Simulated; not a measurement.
TaSeS:

```xyz
3
Lattice="3.4333 0.0000 0.0000 -1.7167 2.9733 0.0000 0.0000 0.0000 6.3999" Properties=species:S:1:pos:R:3 pbc="T T T"
Ta    0.0000    0.0000    0.0678
Se    1.7167    0.9911    4.7610
S     0.0000    1.9822    1.5712
```

The cell comes from a database or a generator and needn't be the stable form of this composition.

| Quantity | Value |
| --- | --- |
| Program | unnamed code |
| Task | relaxation of cell and atoms |
| Functional | LDA |
| Potentials or basis | built-in PAW |
| Cutoff | 420 eV (not typed: the program's choice for these potentials) |
| k mesh | 9 × 9 × 4 |
| Occupations | fermi-dirac, width 0.05 eV |
| Spin | no spin polarisation |
| Hubbard terms | Ta d U = 5 eV |

At the start: volume 21.78 Å³/atom.

**Question.** Where does the relaxation end?

**Answer.** It ends after 9 steps and the volume is 19.75 Å³/atom (-9.3 %); space group P3m1 (No. 156, to 0.05 Å).

Step by step:
| step | energy change (eV) | largest force (eV/Å) | volume (Å³) |
| --- | --- | --- | --- |
| 1 | 0.0000 | 0.5492 | 65.33 |
| 2 | -0.0223 | 0.9292 | 59.67 |
| 3 | -0.0639 | 0.0062 | 59.42 |
| 4 | -0.0655 | 0.0288 | 59.36 |
| 5 | -0.0658 | 0.0061 | 59.19 |
| 6 | -0.0658 | 0.0015 | 59.30 |
| 7 | -0.0650 | 0.0013 | 59.30 |
| 8 | -0.0650 | 0.0002 | 59.24 |
| 9 | -0.0650 | 0.0002 | 59.24 |

Final structure:
```cif
data_structure
_symmetry_space_group_name_H-M 'P 1'
_symmetry_Int_Tables_number 1
_cell_length_a 3.3905
_cell_length_b 3.3905
_cell_length_c 5.9509
_cell_angle_alpha 90.000
_cell_angle_beta 90.000
_cell_angle_gamma 120.000
_cell_volume 59.24
loop_
_atom_site_label
_atom_site_type_symbol
_atom_site_fract_x
_atom_site_fract_y
_atom_site_fract_z
_atom_site_occupancy
Ta1 Ta 0.00000 0.00000 0.01061 1
Se1 Se 0.66667 0.33333 0.72862 1
S1 S 0.33333 0.66667 0.26076 1
```

Caveat: the plane-wave basis is chosen anew once the cell has moved, so the energies of steps on either side of that aren't comparable; U without spin polarisation on a metal has little footing; the PAW data sets come from PBE, with cores solved anew for the run's functional, which leaves a small shift of forces and pressure.

Time and hardware: the LDA+U cell relaxation behind this (3 atoms in its input) took 39 s of wall time on 2 threads of Arm Neoverse V2, with a peak memory of 0.44 GiB. The command was `dft run input.yaml --threads 2 --pin off --max-ram 5632MiB --backend cpu --events-out ev --progress --plain --runs-dir out`. The host was shared, so the time is rough. The program was a development build.
